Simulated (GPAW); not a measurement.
The system is PtS2.

```xyz
3
Lattice="3.5432 0.0000 0.0000 -1.7716 3.0685 0.0000 0.0000 0.0000 5.0388" Properties=species:S:1:pos:R:3 pbc="T T T"
Pt    0.0000    0.0000    0.0000
S     1.7716    1.0228    3.8950
S     0.0000    2.0457    1.1438
```

* Program: GPAW 26.7.0
* Task: relaxation of cell and atoms
* Functional: PBEsol
* Dispersion: D4
* Potentials or basis: PAW data sets generated in the run's folder for this functional
* Cutoff: 600 eV
* Basis: pw
* k mesh: 9 × 9 × 5
* Occupations: fermi-dirac, width 0.05 eV
* Spin: no spin polarisation

At the start: pressure 4.3 GPa; volume 18.26 Å³/atom.

Question: Where does the relaxation end?

Answer: Over 14 steps the energy falls by 45.6 meV/atom and the volume is 16.39 Å³/atom (-10.3 %); space group P-3m1 (No. 164, to 0.05 Å).

Step by step:
| step | energy change (eV) | largest force (eV/Å) | pressure (GPa) | volume (Å³) |
| --- | --- | --- | --- | --- |
| 1 | 0.0000 | 0.9771 | 4.26 | 54.78 |
| 2 | -0.0307 | 0.6788 | 1.94 | 55.16 |
| 3 | -0.0550 | 0.1855 | -1.65 | 55.67 |
| 4 | -0.0581 | 0.1164 | -1.97 | 55.59 |
| 5 | -0.0695 | 0.0865 | -2.30 | 54.77 |
| 6 | -0.0762 | 0.1316 | -1.56 | 53.87 |
| 7 | -0.0803 | 0.0734 | -0.30 | 53.05 |
| 8 | -0.0831 | 0.0040 | 0.57 | 52.61 |
| 9 | -0.0885 | 0.1253 | 1.73 | 51.92 |
| 10 | -0.0997 | 0.2834 | 3.18 | 50.69 |
| 11 | -0.1159 | 0.3938 | 4.31 | 48.93 |
| 12 | -0.1280 | 0.3013 | 2.89 | 48.69 |
| 13 | -0.1361 | 0.0988 | 0.24 | 49.36 |
| 14 | -0.1367 | 0.0071 | 0.03 | 49.16 |

Final structure:
```
Pt S
1.0
     3.56752   -0.00003   -0.00006
    -1.78378    3.08955    0.00006
    -0.00008    0.00005    4.46012
Pt S
1 2
Direct
  0.00000 0.00000 0.00000
  0.66666 0.33334 0.73289
  0.33334 0.66666 0.26711
```

Caveat: the real-space grid changes only in steps as the cell moves; the volume moved by -10 % from the deposited cell, more than functionals usually miss; pairwise dispersion overbinds metals, which lowers pressure and volume.

Time and hardware: the PBEsol+D4 cell relaxation behind this (3 atoms in its input) took 15 min of wall time on one thread of Arm Neoverse V2. The host was shared with other jobs.
